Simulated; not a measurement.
## LiCrS2: do energies and stresses tell the same story?

Method: DFT r2SCAN, scalar-relativistic, plane waves, PAW.

Settings: cutoff 500 eV, Γ-centred mesh 9×9×6 on the computed 4-atom cell, Gaussian smearing of 0.02 eV; collinear spin from starting moments 0 3.05 0 0 μB.

Relaxed cell: P-3m1, a = 3.496 Å, b = 3.496 Å, c = 5.991 Å, α = 90.00°, β = 90.00°, γ = 120.00°, 4 atoms in the primitive cell. Whether it is the stable form of this composition wasn't checked.

Energies at zero smearing and pressures from the stress tensor, at volumes with shape and atoms relaxed:
```
V (Å³/atom) E − E(first) (meV/atom) P (GPa)
     14.903                     0.00     4.67
     15.379                   -10.02     2.15
     15.855                   -13.15     0.02
     16.330                   -10.42    -1.80
     16.806                    -2.72    -3.34
```

Task: Check P = −dE/dV between neighbouring volumes, and get the bulk modulus from the pressures alone.

Result: With 1 eV/Å³ = 160.2 GPa:
```tsv
middle V (Å³/atom)	−ΔE/ΔV (GPa)	mean P (GPa)
15.141	3.374	3.409
15.617	1.054	1.086
16.093	-0.919	-0.888
16.568	-2.594	-2.568
```

The two differ by 0.03 GPa at most. The mean of two end pressures misses the average over a step by about ΔV² P″/12, up to 0.04 GPa here; with that taken off 0.01 GPa remains. Around V = 15.855 Å³/atom, the two neighbours give B = −V ΔP/ΔV = 15.855 × 3.95 / 0.951 = 65.8 GPa, against B0 = 65.5 GPa from the Birch–Murnaghan fit of the energies.

The state reached may not be the lowest one. The cell holds one magnetic atom, so it can only be ferromagnetic; an antiferromagnetic order may lie lower.

Only this magnetic start was tried.

Cost: 6 runs of about 7.9 core-minutes in all, on Intel Xeon Platinum 8559C (Emerald Rapids) (shared hosts).